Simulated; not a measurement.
A crystal relaxed with r2SCAN has space group R-3:H (No. 148) and a = 7.984 Å, c = 9.412 Å.

| atom | site | x | y | z |
| --- | --- | --- | --- | --- |
| Li | 18f | 0.2902 | 0.3982 | 0.4589 |
| Xx | 3b | 0.0000 | 0.0000 | 0.5000 |
| Xx | 3a | 0.0000 | 0.0000 | 0.0000 |
| H | 18f | 0.6440 | 0.1506 | 0.4450 |
| H | 18f | 0.8050 | 0.8320 | 0.4004 |

r2SCAN gives an indirect gap of 4.19 eV, from k = (0.354, -0.474, -0.495) to P₂–Γ (0.43 of the way from P₂); the least direct gap is 4.46 eV at k = (0, 1/3, -1/2). With HSE06 the valence top lies at k = (0.354, -0.474, -0.495) and the conduction bottom at P₂–Γ (0.43 of the way from P₂), 4.68 eV higher; the smallest vertical gap, at k = (0, 1/3, -1/2), is 4.97 eV. PBE0 gives an indirect gap of 5.39 eV, from k = (0.354, -0.474, -0.495) to P₂–Γ (0.43 of the way from P₂); the least direct gap is 5.69 eV at k = (0, 1/3, -1/2). Meshes: r2SCAN 6×6×6, HSE06 4×4×4, PBE0 4×4×4. r2SCAN's ε∞ is 3.5 along x and y, 3.4 along z.

Task: Which element is Xx?
A. Al
B. Tl
C. B
D. Ga

Result: A. Xx is Al: a 20-atom cell of Li3AlH6 (R-3) from a materials database. Around Li lie 6 H at 1.89–2.08 Å; around Al lie 6 H at 1.74 Å; around Al lie 6 H at 1.73 Å; around H lie 1 Al at 1.73 Å and 3 Li at 1.92–2.03 Å; around H lie 1 Al at 1.74 Å and 3 Li at 1.89–2.08 Å.

Spin-unpolarised throughout; all numbers are computed.

Where an edge lies off the special points, it is a point of the mesh or the k point where a search put PBE's edge or least direct gap, reused for the other functionals, whose own edges may lie a little apart.

Coordinates of k points refer to the reciprocal vectors of the primitive cell of the runs.

The meshes of the hybrids are coarse, so their gaps aren't converged to the digits shown.

For a response run the program warns that the ground state's bands aren't all converged, so ε∞ carries an extra error.

Timing: 7 timed runs behind this (inputs of 20 atoms) took 14 to 69 s of wall time each (median 22 s), on one NVIDIA H100 GPU, with 2 threads of AMD EPYC 7R13 (Zen 3). Of these: PBE band structure, 14 s; PBE relaxation, 14 s; r2SCAN single point, 16 s; r2SCAN relaxation, 22 s; PBE0 single point, 58 s; HSE06 single point, 63 s. The times give a sense of scale, and aren't a controlled comparison. The hosts were shared with other jobs. The program was a development build.
